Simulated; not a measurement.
Ag3BO3:

```
Ag O B
1.0
     4.93650    2.85009    1.12700
    -4.93650    2.85009    1.12700
     0.00000   -5.70018    1.12700
Ag O B
3 3 1
Direct
  0.49950 0.00000 0.50050
  0.00000 0.50050 0.49950
  0.50050 0.49950 0.00000
  0.13800 0.00000 0.86200
  0.00000 0.86200 0.13800
  0.86200 0.13800 0.00000
  0.00000 0.00000 0.00000
```

* Program: an electronic-structure code
* Task: single point
* Functional: PBE
* Potentials or basis: built-in PAW
* Cutoff: 420 eV (not typed: the program's choice for these potentials)
* k mesh: 8 × 8 × 8
* Occupations: fermi-dirac, width 0.05 eV
* Spin: no spin polarisation

On this cell: pressure 6.6 GPa; largest force 0.377 eV/Å; band gap on the k mesh none (metal or under the smearing width).

The same run follows on a disturbed copy (atoms moved at random, drawn with an rms of 0.05 Å):

```xyz
7
Lattice="4.9365 2.8501 1.1270 -4.9365 2.8501 1.1270 0.0000 -5.7002 1.1270" Properties=species:S:1:pos:R:3 pbc="T T T"
Ag    2.5305   -1.4343    1.1333
Ag   -2.4661   -1.4670    1.0867
Ag    0.0135    2.8094    1.0398
O     0.6610   -4.4710    1.1049
O    -4.2881    1.6500    1.1428
O     3.5761    2.8590    1.1583
B    -0.0122   -0.0238    0.0268
```

Question: What does the disturbed cell give?

Answer: The energy (extrapolated to zero smearing) moves by +18.2 meV/atom; pressure 6.3 GPa; largest force 2.213 eV/Å; band gap on the k mesh none (metal or under the smearing width).

Forces in eV/Å, atoms in the order of the input:
```
Ag  -0.353  0.613 -0.368
Ag   0.065 -0.374  0.100
Ag  -0.535  1.204  0.792
O    0.040 -2.157 -0.494
O    0.682 -0.474  0.046
O   -0.636 -0.168  0.195
B    0.737  1.357 -0.272
```

Stress tensor (GPa, compression positive):
```
 7.78 -2.80 -1.18
-2.80  6.19  0.47
-1.18  0.47  4.86
```

Cost: of two timed runs behind this (PBE single point; inputs of 7 atoms), the shorter took 9.6 s of wall time and the longer 37 s, on 4 threads of Intel Xeon Platinum 8259CL (Skylake/Cascade Lake). Launch command: `dft run input.yaml --threads 4 --pin off --max-ram 10240MiB --backend cpu --events-out ev --progress --plain --runs-dir out`. The hosts were shared with other jobs. The program was a development build.
